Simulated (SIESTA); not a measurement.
**HfTaNO3 under changes of volume**

One of the cells (11.160 Å³/atom); the others are scaled copies at fixed shape and fractional positions:

```
CELL_PARAMETERS angstrom
3.52345 0.00000 0.00000
0.00000 3.58959 0.00000
0.00000 0.00000 5.29425
ATOMIC_POSITIONS crystal
Ta 0.50000 0.50000 0.76067
Hf 0.00000 0.00000 0.23807
O 0.00000 0.50000 0.05921
O 0.50000 0.00000 0.43836
O 0.00000 0.50000 0.57461
N 0.50000 0.00000 0.92908
```

The cell comes from a database or a generator and needn't be the stable form of this composition.

* Program: SIESTA 5.4.2
* Functional: LDA
* Potentials or basis: PseudoDojo 0.4 standard (LDA files)
* Basis: DZP (energy shift 0.003 Ry; two zetas on semicore shells)
* Grid cutoff: 800 Ry
* Energy shift: 0.003 Ry
* k mesh: 6 × 6 × 4
* Occupations: fermi-dirac, width 0.05 eV
* Spin: no spin polarisation

```tsv
volume (Å³/atom)	energy over the lowest point (meV/atom)	pressure (GPa)	gap on the mesh (eV)	largest force (eV/Å)
10.490	4.71	6.6	1.73	0.565
10.714	0.00	0.3	1.70	0.398
10.937	3.69	-5.4	1.67	0.277
11.160	?	?	?	?
11.383	32.85	-15.1	1.60	0.220
11.606	56.87	-19.3	1.56	0.371
11.830	86.37	-23.0	1.52	0.509
```

Task: What does the run at 11.160 Å³/atom give?

Result: Energy over the lowest point 14.89 meV/atom; pressure -10.6 GPa; gap on the mesh 1.64 eV; largest force 0.168 eV/Å.

Worked out: A Birch-Murnaghan fit of order 3 (a polynomial in V^(-2/3)) to the other rows has its minimum at 10.72 Å³/atom with B0 = V·E''(V) = 288 GPa and B' = 4.3 at fixed shape and positions, which overstates the stiffness. It gives 14.91 meV/atom at 11.160 Å³/atom, against the run's 14.89, and -dE/dV = -10.6 GPa, against -10.6. A straight line through the other rows of the gap, of slope -1.75 eV per unit of ln V, gives 1.63 eV, against the run's 1.64.

Energies are extrapolated to zero smearing.

Caveats: short orbitals over semicore shells can move pressures by several GPa; spin-orbit coupling is left out, which moves the levels of the heavy elements; the basis of atomic orbitals isn't converged, which shifts pressures, moduli and gaps.

A mesh can miss the band edges.

Run times: 7 timed runs behind this (LDA single point; inputs of 6 atoms) needed 2 to 2.1 min of wall time each (median 2 min), on one thread of Arm Neoverse V2. Launch command of the longest: `siesta HfTaNO3.fdf > HfTaNO3.out 2>&1`. The hosts were shared, so the times are rough.
